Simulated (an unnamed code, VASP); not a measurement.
**Cross-check of Sn24HO48 (start site: H_i (bond centre, by O)) between VASP and the unnamed code**

Wanted: the spread between two codes on one cell, functional and k mesh. The cell is taken from a series of runs on this material, whose earlier steps may have relaxed, scaled, displaced or heated it; both programs get it as it stands.

Main program and level: unnamed code; plane waves, with VASP 6.6.1 beside it; r2SCAN.

## Step 1: Set-up

The cell holds 73 atoms: 24 Sn, 48 O and 1 H. Its edges and angles: a = 9.516 Å, b = 9.516 Å, c = 9.602 Å, α = 90.0°, β = 90.0°, γ = 90.0°. It derives from SnO2 (SnO2 (P4_2/mnm)). Nearest the centre at fractional (0.326, 0.674, 0.500): O42 at 1.00 Å, Sn9 at 1.20 Å, H73 at 1.48 Å, O44 at 2.29 Å, O48 at 2.29 Å, O43 at 2.30 Å, O47 at 2.31 Å, Sn22 at 2.92 Å. The cell carries charge +1.

Structure file:

```cif
data_structure
_symmetry_space_group_name_H-M 'P 1'
_symmetry_Int_Tables_number 1
_cell_length_a 9.5155
_cell_length_b 9.5155
_cell_length_c 9.6020
_cell_angle_alpha 90.000
_cell_angle_beta 90.000
_cell_angle_gamma 90.000
_cell_volume 869.42
loop_
_atom_site_label
_atom_site_type_symbol
_atom_site_fract_x
_atom_site_fract_y
_atom_site_fract_z
_atom_site_occupancy
Sn1 Sn 0.24784 0.25050 0.16658 1
Sn2 Sn 0.00001 0.99772 0.00027 1
Sn3 Sn 0.24761 0.24942 0.50026 1
Sn4 Sn 0.99557 0.00372 0.33194 1
Sn5 Sn 0.24784 0.25051 0.83394 1
Sn6 Sn 0.99558 0.00373 0.66860 1
Sn7 Sn 0.24780 0.74910 0.16731 1
Sn8 Sn 0.99693 0.49985 0.00027 1
Sn9 Sn 0.23260 0.75745 0.50027 1
Sn10 Sn 0.99720 0.49753 0.33316 1
Sn11 Sn 0.24781 0.74912 0.83322 1
Sn12 Sn 0.99722 0.49753 0.66738 1
Sn13 Sn 0.74854 0.24737 0.16590 1
Sn14 Sn 0.49688 0.99931 0.00026 1
Sn15 Sn 0.74677 0.24902 0.50027 1
Sn16 Sn 0.49644 0.99912 0.33338 1
Sn17 Sn 0.74853 0.24738 0.83463 1
Sn18 Sn 0.49646 0.99912 0.66715 1
Sn19 Sn 0.74752 0.74988 0.16670 1
Sn20 Sn 0.49666 0.50130 0.00027 1
Sn21 Sn 0.75463 0.75087 0.50027 1
Sn22 Sn 0.50442 0.49351 0.32770 1
Sn23 Sn 0.74754 0.74990 0.83386 1
Sn24 Sn 0.50443 0.49353 0.67282 1
O25 O 0.09428 0.40217 0.16687 1
O26 O 0.40095 0.09797 0.16737 1
O27 O 0.15191 0.15183 0.00026 1
O28 O 0.34417 0.34861 0.00025 1
O29 O 0.09360 0.40093 0.50026 1
O30 O 0.40190 0.09768 0.50027 1
O31 O 0.15188 0.15328 0.33340 1
O32 O 0.34379 0.35195 0.33550 1
O33 O 0.09427 0.40217 0.83368 1
O34 O 0.40096 0.09800 0.83315 1
O35 O 0.15189 0.15329 0.66715 1
O36 O 0.34378 0.35200 0.66499 1
O37 O 0.09418 0.90155 0.16856 1
O38 O 0.40306 0.59725 0.16890 1
O39 O 0.15223 0.65121 0.00027 1
O40 O 0.34407 0.84627 0.00026 1
O41 O 0.08671 0.90681 0.50027 1
O42 O 0.41561 0.61872 0.50027 1
O43 O 0.15241 0.64966 0.33507 1
O44 O 0.34082 0.84750 0.33606 1
O45 O 0.09417 0.90154 0.83199 1
O46 O 0.40305 0.59723 0.83164 1
O47 O 0.15243 0.64966 0.66549 1
O48 O 0.34080 0.84753 0.66446 1
O49 O 0.59568 0.39942 0.16292 1
O50 O 0.90182 0.09731 0.16525 1
O51 O 0.65170 0.14959 0.00028 1
O52 O 0.84493 0.34622 0.00026 1
O53 O 0.59119 0.40236 0.50026 1
O54 O 0.90009 0.09910 0.50027 1
O55 O 0.65051 0.15110 0.33398 1
O56 O 0.84135 0.34768 0.33350 1
O57 O 0.59567 0.39944 0.83760 1
O58 O 0.90182 0.09732 0.83529 1
O59 O 0.65051 0.15112 0.66657 1
O60 O 0.84134 0.34771 0.66701 1
O61 O 0.59223 0.90060 0.16759 1
O62 O 0.90121 0.59748 0.16762 1
O63 O 0.65106 0.65190 0.00028 1
O64 O 0.84423 0.84732 0.00028 1
O65 O 0.58679 0.89106 0.50025 1
O66 O 0.90402 0.59764 0.50028 1
O67 O 0.65216 0.65064 0.33541 1
O68 O 0.84350 0.84930 0.33278 1
O69 O 0.59225 0.90061 0.83295 1
O70 O 0.90121 0.59748 0.83290 1
O71 O 0.65219 0.65064 0.66517 1
O72 O 0.84354 0.84927 0.66774 1
H73 H 0.48035 0.69953 0.50020 1
```

## Step 2: unnamed code: single point, r2SCAN

The unnamed code runs on its PAW soft_1 files.

With cell and atoms fixed, the geometry can't cause a difference; cores, projectors, grids and the points listed under the comparison can.

input.yaml

```yaml
crystal:
  checkpoint: "../qp1.relax.run"
  host: checkpoint
total_charge: 1
basis:
  ecutwfc: 500
  xc_grid: 2
hamiltonian:
  xc: r2scan
  pseudopotentials: { kind: paw, paw: { folder: soft_1 } }
kpoints:
  mp_grid: { grid: [2, 2, 2], shift: [0.5, 0.5, 0.5] }
scf:
  occupations: { method: fermi_dirac, width: 0.01 }
  max_iter: 60
output:
  forces: true
  eigenvalues: true
  charged_corrections:
    epsilon: [4.6, 4.6, 4.91]
    static_epsilon: [13.48, 13.48, 10.42]
    defect_position: [0.326493, 0.673507, 0.5]
  eigenstates: { localisation: true }
  populations: true
  band_densities: [{ bands: [v1, v1] }, { bands: [c1, c1] }]
  write_density: true
  write_potential: true
  volumetric_format: npy
  elf: true
checkpoint:
  read: "../qp1.relax.run"
  write: "../qp1.point.run"
  compress: false
  write_wavefunctions: false
  write_every: 100000
```

Started as:

```console
$ dft run input.yaml --threads 8 --pin off --max-ram 15073MiB --backend cpu --events-out ev --progress --plain --runs-dir out
```

Numbers of over 12 decimals in the logs are rounded to 6 here.

What it wrote:

```text
crystal.checkpoint: the structure is that of <dir>, a `relax` run, at its step 14: its result, under r2scan at a charge of 1 e; 73 atoms read, 0 with a starting moment; crystal.structure_sha256 for this input is
Engine: dft, aarch64-unknown-linux-gnu
Pseudopotentials: kind: paw
Pseudopotential: Sn, paw, valence charge 14, recommended cutoff 500 eV (meta_gga), soft_1/Sn.paw
Pseudopotential: O, paw, valence charge 6, recommended cutoff 500 eV (meta_gga), soft_1/O.paw
Pseudopotential: H, paw, valence charge 1, recommended cutoff 500 eV (meta_gga), soft_1/H.paw
Functional definition: r2SCAN
  parameter k0 = 0.174
  parameter k1 = 0.065
  parameter a1 = 4.9479
  exchange = r2scan_x(k0 = k0, k1 = k1, a1 = a1)
  correlation = r2scan_c
Crystal: 73 atoms, lattice volume = 869.415 Å³
Basis set: ecut = 500 eV, 22119 PW (Γ), exchange–correlation on 144×144×144 points (8 copies of the dense FFT grid, shifted against one another)
Bands: 385, of which v1, the nominal top of the filled ones, is band 312 counted from 1 (311 counted from 0)
Symmetry: 1 space group operations
Space group: P1 (ITA 1), of the structure as read, at distance tolerance 9.5e-5 Å
k-points: 4 of 8 (time reversal used)
Non-local potential: Sn, projectors of the file, l = 0: 2, l = 1: 2, l = 2: 2, l = 3: 1
Non-local potential: O, projectors of the file, l = 0: 2, l = 1: 2, l = 2: 1
Non-local potential: H, projectors of the file, l = 0: 2, l = 1: 1
PAW form: soft (Blöchl's): semilocal exchange-correlation on the pseudo side does not see the compensation charge
PAW frozen core: Sn, regenerated for the run's functional (the file was generated under x = pbe(κ = 0.804, μ = 0.219515), c = pbe(β = 0.066725))
PAW frozen core: O, regenerated for the run's functional (the file was generated under x = pbe(κ = 0.804, μ = 0.219515), c = pbe(β = 0.066725))
PAW one-centre angular grid: Sn, 590 points (default); XC on 160 Gauss nodes
PAW one-centre angular grid: O, 302 points (default); XC on 160 Gauss nodes
PAW one-centre angular grid: H, 302 points (default); XC on 160 Gauss nodes
Initial density: read from a saved state, or passed on in memory by an earlier SCF of this step, an earlier step, the calling program or the single point that the run made first
Initial wavefunctions: pseudopotential atomic-orbital guess — the wavefunctions supplied were not used: k-point sampling differs
Functional: x = r2scan, c = r2scan; τ floored in thin density (d = 2e-4 eV/Å³)
iter 1 solved again at ethr=6.44e-8 eV; its pass at ethr=3.10e-3 eV (dr2=4.02e-4 eV) is discarded
SCF iter   1: F=—  HF=-172257.648645 eV  |F-HF|=—  |Δ(HF+E_count)|=         —  Δρ=2.76e-4  dr2=1.94e-4  dr2_τ=9.20e-6  ethr=6.44e-8  ⟨swp⟩=6.5  Hψ=11689  notcnv=0
preconditioner: auto → Resta (q_TF=auto, 2.582 Å⁻¹)  ε∞=3.3  [insulator: Δε(μ)=3.004 eV  Ē_g=20.794 eV  σ=0.010 eV  W_gap=1.00  n_scr=250 (ndim 8)  ℏωp=31.5 eV  f_vac=0.030  D(μ)=0.00/eV (n_scr^D=0)  ε∞_Penn≈3.3]
SCF iter   2: F=—  HF=-172257.648622 eV  |F-HF|=—  |Δ(HF+E_count)|=   2.27e-5  Δρ=1.45e-4  dr2=4.64e-5  dr2_τ=3.99e-6  ethr=3.11e-8  ⟨swp⟩=2.2  Hψ=1742  notcnv=0
SCF iter   3: F=—  HF=-172257.649697 eV  |F-HF|=—  |Δ(HF+E_count)|=   1.07e-3  Δρ=4.52e-5  dr2=1.22e-5  dr2_τ=1.94e-6  ethr=7.44e-9  ⟨swp⟩=2.0  Hψ=2064  notcnv=0
SCF iter   4: F=-172257.649694 eV  HF=-172257.649694 eV  |F-HF|=3.44e-8  |Δ(HF+E_count)|=   2.74e-6  Δρ=3.82e-6  dr2=7.35e-8  dr2_τ=7.88e-9  ethr=1.60e-11  ⟨swp⟩=13.2  Hψ=12688  notcnv=0
SCF 1 converged in 4 iterations: F = -172257.649694 eV  dr2 = 7.35e-8
  greatest PAW one-centre occupation: 0.995 electrons in one spin orbital (limit 2), on the Sn atom at site 7 (counted from 0), in its partial waves of l = 2
SCF converged after 4 iterations
Free energy (F): -172257.649694 eV
Harris-Foulkes:  -172257.649694 eV  (|F-HF|=3.44e-8)
Internal energy: -172257.649694 eV  (E = F + TS)
E sigma→0 (E₀):  -172257.649694 eV
Fermi energy:    10.291653 eV
--- Per-component energies (eV) ---
  E_band       = -1929.439408
  E_kinetic    = 12257.867973
  E_local      = -38216.652747  (includes V_loc(G=0)·N_el)
  E_nonlocal   = 5973.017962
  E_hartree    = 17441.921563
  E_xc         = -6154.318220
  E_vxc        = -6909.776032  (∫ρ·V_xc dr)
  E_paw        = -113522.862820  (= ΣΔE_a)
  E_vpaw       = -10350.897797  (= ΣTr[D̂ρ^β])
  E_aug_tail   = 0.014828  (compensation charges beyond the density's cutoff)
  E_vtau       = 433.141865  (kinetic-family band-sum trace: ∫τ·v_τ [+ j·A + Jᵃ·Aᵃ] dr)
  E_ewald      = -50052.752767
  E_core_change = 16.114535  (= ΣΔE_core)
  E_smearing   = -0.000000  (= −TS)
  E_closure    = 0.000000  (closes the sum)
  E_deformation_potential = 17.693932  (in the stress; not in F)
  Σ components = -172257.649694   (vs F -172257.649694, Δ=0.00e0)
--- Forces (eV/Å), atoms counted from 1 ---
  atom   1  Sn    -0.00008123     0.00102240     0.00199983
[...]
k-point 3: bands = [... 308 lower, 8.4336, 8.4632, 8.4875, 8.7892, 11.7930, 13.3115, 13.3640, 13.5360, ... 69 higher]
--- Löwdin populations: 73 sites ---
  site symbol       q [e]
     0     Sn     12.1350
     1     Sn     12.1304
     2      O      6.8572
     3      O      6.8571
     4      O      6.8587
     5      O      6.8569
     6     Sn     12.1363
     7     Sn     12.1261
     8      O      6.8598
     9      O      6.8576
    10      O      6.8580
    11      O      6.8579
    12     Sn     12.1350
    13     Sn     12.1261
    14      O      6.8571
    15      O      6.8571
    16      O      6.8580
    17      O      6.8579
    18     Sn     12.1351
    19     Sn     12.1340
    20      O      6.8579
    21      O      6.8554
    22      O      6.8554
    23      O      6.8559
[...]
65      O      6.8571
    66     Sn     12.1355
    67     Sn     12.1353
    68      O      6.8569
    69      O      6.8573
    70      O      6.8655
    71      O      6.8571
    72      H      0.6116
  spilling = 0.004992 (of n_electrons = 624.000000)
--- Band densities, each state counted as filled ---
  window                                       electrons  max residual (eV)  cut levels
  bands: [v1, v1]                               2.000000             2.5e-9           0
  bands: [c1, c1]                               2.000000             2.2e-4           0
```

Elapsed: 2.5 min, on 8 threads of Arm Neoverse N1, shared host; peak memory 7.3 GiB.

Reading the cycles: dr2 is the Hartree energy of the density residual (eV), the measure of convergence; HF is the Harris–Foulkes estimate of the energy, which meets the free energy F at convergence.

## Step 3: VASP: single point, r2SCAN

The same cell, functional, mesh and smearing now go to VASP, with its own data sets.

Lines of VASP's logs that name or quote its potential files are left out.

INCAR

```
SYSTEM = Sn24HO48
PREC = Accurate
ENCUT = 580
EDIFF = 1E-06
NELM = 120
ISMEAR = -1
SIGMA = 0.01
LREAL = Auto
ALGO = Normal
METAGGA = R2SCAN
LASPH = .TRUE.
NELECT = 624
NBANDS = 368
LORBIT = 11
LWAVE = .FALSE.
LCHARG = .FALSE.
ISIF = 2
ISYM = 0
GGA_COMPAT = .FALSE.
EFERMI = MIDGAP
LMIXTAU = .TRUE.
KPAR = 4
```

POSCAR

```
Sn24HO48
1.0
    9.5155030731      0.0000000000      0.0000000000
    0.0000000000      9.5155030731      0.0000000000
    0.0000000000      0.0000000000      9.6020443945
Sn O H
24 48 1
Direct
    0.2478351861      0.2504980843      0.1665818806
    0.0000094252      0.9977207129      0.0002709695
    0.2476108271      0.2494209443      0.5002592668
    0.9955743229      0.0037249550      0.3319422086
    0.2478374862      0.2505139559      0.8339390800
    0.9955823770      0.0037332356      0.6686029047
    0.2478038860      0.7491029043      0.1673123006
    0.9969348074      0.4998524174      0.0002672477
    0.2326002523      0.7574476904      0.5002656087
    0.9972047850      0.4975302732      0.3331553555
    0.2478137438      0.7491219946      0.8332234369
    0.9972232353      0.4975346622      0.6673759793
    0.7485361083      0.2473707449      0.1659029586
    0.4968772199      0.9993063171      0.0002637769
    0.7467744989      0.2490164011      0.5002685141
    0.4964440445      0.9991152912      0.3333793801
    0.7485312202      0.2473823716      0.8346263470
    0.4964601990      0.9991217153      0.6671523623
    0.7475197188      0.7498830590      0.1666991854
    0.4966606463      0.5013013641      0.0002691038
    0.7546335695      0.7508728230      0.5002662587
    0.5044173638      0.4935068176      0.3277032450
    0.7475416933      0.7498967847      0.8338558882
    0.5044339153      0.4935293039      0.6728209619
    0.0942810142      0.4021677951      0.1668655943
    0.4009494075      0.0979690669      0.1673729599
    0.1519077639      0.1518327592      0.0002646558
    0.3441711881      0.3486052634      0.0002513612
    0.0935984245      0.4009290391      0.5002587603
    0.4019019169      0.0976824522      0.5002737643
    0.1518813879      0.1532780539      0.3333958105
    0.3437911053      0.3519504693      0.3354954199
    0.0942724808      0.4021713666      0.8336766412
    0.4009596935      0.0980011546      0.8331515016
    0.1518932359      0.1532883281      0.6671482284
    0.3437839916      0.3519968294      0.6649878373
    0.0941805936      0.9015452251      0.1685602446
    0.4030614785      0.5972497084      0.1689025611
    0.1522287000      0.6512107228      0.0002724005
    0.3440739096      0.8462721002      0.0002619618
    0.0867109648      0.9068143070      0.5002713094
    0.4156050003      0.6187160967      0.5002700914
    0.1524111604      0.6496615573      0.3350675289
    0.3408175325      0.8474957206      0.3360556438
    0.0941650427      0.9015393053      0.8319856464
    0.4030468926      0.5972331655      0.8316360682
    0.1524347765      0.6496585049      0.6654880252
    0.3408019239      0.8475316517      0.6644564575
    0.5956756960      0.3994233859      0.1629185610
    0.9018194471      0.0973061476      0.1652509672
    0.6516981238      0.1495928341      0.0002776334
    0.8449317133      0.3462169175      0.0002562382
    0.5911905951      0.4023619649      0.5002647246
    0.9000876404      0.0990959132      0.5002706939
    0.6505097606      0.1510975019      0.3339827643
    0.8413493354      0.3476835036      0.3335016008
    0.5956687898      0.3994448457      0.8376001898
    0.9018195538      0.0973195309      0.8352936759
    0.6505076603      0.1511163184      0.6665711562
    0.8413403923      0.3477099780      0.6670085894
    0.5922340715      0.9006009875      0.1675872626
    0.9012062830      0.5974782225      0.1676221576
    0.6510609675      0.6519037117      0.0002763459
    0.8442326626      0.8473211904      0.0002794611
    0.5867935503      0.8910623150      0.5002503325
    0.9040152003      0.5976381885      0.5002769220
    0.6521573403      0.6506418096      0.3354137339
    0.8434988279      0.8492955487      0.3327817308
    0.5922542033      0.9006098885      0.8329466547
    0.9012140548      0.5974819286      0.8329020757
    0.6521923550      0.6506369458      0.6651713020
    0.8435351293      0.8492736138      0.6677426900
    0.4803517855      0.6995285562      0.5001955858
```

KPOINTS

```
Points of the shifted mesh
8
Reciprocal
 0.2500000000  0.2500000000  0.2500000000 1
 0.2500000000  0.2500000000  0.7500000000 1
 0.2500000000  0.7500000000  0.2500000000 1
 0.2500000000  0.7500000000  0.7500000000 1
 0.7500000000  0.2500000000  0.2500000000 1
 0.7500000000  0.2500000000  0.7500000000 1
 0.7500000000  0.7500000000  0.2500000000 1
 0.7500000000  0.7500000000  0.7500000000 1
```

The projector-augmented-wave data sets are Sn_d, O and H (PBE family, release 64).

Started as:

```console
$ mpirun -np 8 vasp_std
```

What it wrote:

```text
[banner, memory and clock lines left out]
running    8 mpi-ranks, on    1 nodes
[...]
|                                                                             |
|           W    W    AA    RRRRR   N    N  II  N    N   GGGG   !!!           |
|           W    W   A  A   R    R  NN   N  II  NN   N  G    G  !!!           |
|           W    W  A    A  R    R  N N  N  II  N N  N  G       !!!           |
|           W WW W  AAAAAA  RRRRR   N  N N  II  N  N N  G  GGG   !            |
|           WW  WW  A    A  R   R   N   NN  II  N   NN  G    G                |
|           W    W  A    A  R    R  N    N  II  N    N   GGGG   !!!           |
|                                                                             |
|     For optimal performance we recommend to set                             |
|       NCORE = 2 up to number-of-cores-per-socket                            |
|     NCORE specifies how many cores store one orbital (NPAR=cpu/NCORE).      |
|     This setting can greatly improve the performance of VASP for DFT.       |
[...]
DAV:   5    -0.124953211043E+04   -0.24520E+02   -0.24143E+02  6976   0.325E+01BRMIX: very serious problems
 the old and the new charge density differ
 old charge density:   625.00000 new  624.00000
BRMIX: very serious problems
 the old and the new charge density differ
 old charge density:   625.00000 new  624.00000
BRMIX: very serious problems
 the old and the new charge density differ
 old charge density:   625.00000 new  624.00000
BRMIX: very serious problems
 the old and the new charge density differ
 old charge density:   625.00000 new  624.00000
    0.538E+01
DAV:   6    -0.110835039463E+04    0.14118E+03   -0.18215E+02  8448   0.677E+01    0.241E+01
DAV:   7    -0.103015677288E+04    0.78194E+02   -0.40513E+01  8472   0.222E+01    0.117E+01
DAV:   8    -0.108924785266E+04   -0.59091E+02   -0.14890E+01  8000   0.154E+01    0.582E+00
DAV:   9    -0.101878429674E+04    0.70464E+02   -0.91766E+00  7488   0.851E+00    0.254E+00
[...]
DAV:  22    -0.102663287634E+04   -0.10010E-05   -0.66176E-06  5184   0.796E-03    0.751E-03
DAV:  23    -0.102663290496E+04   -0.28625E-04   -0.12585E-05  5376   0.121E-02    0.189E-03
DAV:  24    -0.102663290546E+04   -0.50124E-06   -0.19296E-06  4000   0.505E-03
   1 F= -.10266329E+04 E0= -.10266329E+04  d E =0.000000E+00
```

From OUTCAR (step 3):

```text
  FREE ENERGIE OF THE ION-ELECTRON SYSTEM (eV)
  ---------------------------------------------------
  free  energy   TOTEN  =     -1026.6329054630 eV

  energy  without entropy=    -1026.6329054630  energy(sigma->0) =    -1026.63290546
```

The cell is charged against a uniform background.

The run ends at a pressure of -0.58 GPa, with forces up to 0.14 eV/Å.

## Step 4: Differences

Known differences besides the potentials themselves: VASP keeps PBE cores, the unnamed code makes them for the functional; the cutoff is 500 eV in the unnamed code and 580 eV in VASP (PREC = Accurate, projectors in real space). Total energies have different zeros and are not compared.

The two programs side by side:

```tsv
quantity	unnamed code	VASP	difference
gap on the k mesh (eV)	3.004	3.011	-0.007
```

Forces on 7 of the 73 atoms, those with the largest forces and the largest differences (eV/Å; atoms numbered as in POSCAR):

```tsv
atom	unnamed code x, y, z	VASP x, y, z
O38	0.000, 0.007, 0.004	-0.032, 0.042, 0.008
O42	0.005, 0.019, -0.002	-0.059, -0.064, -0.001
O46	0.000, 0.009, -0.004	-0.032, 0.045, -0.007
O49	-0.001, -0.004, -0.003	0.032, -0.038, -0.025
O57	0.001, -0.007, 0.005	0.035, -0.041, 0.027
O61	0.004, -0.009, 0.003	0.024, -0.036, 0.006
H73	-0.005, -0.014, 0.001	0.091, 0.109, 0.001
```

The forces differ by 20 meV/Å r.m.s., where the r.m.s. force is 0.004 eV/Å in the unnamed code and 0.020 eV/Å in VASP: the atoms lie near their places of rest in the unnamed code, so a percentage would say little (all taken over all components). A gap on the mesh is an upper bound, since the band edges may lie between its points. The cell carries a charge of +1 e against a uniform background, so its pressure also hangs on how the neutralising background is counted, and in a defect's cell a gap may be the spacing between its levels.

## Step 5: What came out

| Quantity | Value |
| --- | --- |
| r.m.s. force difference (single point, r2SCAN) | 20 meV/Å |

In words: The r.m.s. force difference is 20 meV/Å (single point, r2SCAN), beyond the 12 meV/Å picked in this series as the mark of a large difference. What causes the difference of the single point, r2SCAN pair stays open here. How closely two codes agree says nothing of how well the functional describes the real material.

[Lines on the potential files, build, host, timing and source positions are cut from VASP's logs without a mark.]

[Logs are printed without paths, hosts, clocks, repeated set-up lines and the standing remarks that a program may print on its own settings, such as how far it seeks lower states.]

[Hosts, paths, dates, database ids (printed as entryN), source tags and the programs' standing remarks are cut or masked in the printed files.]

[VASP runs that did not converge can be left out without a line of their own.]
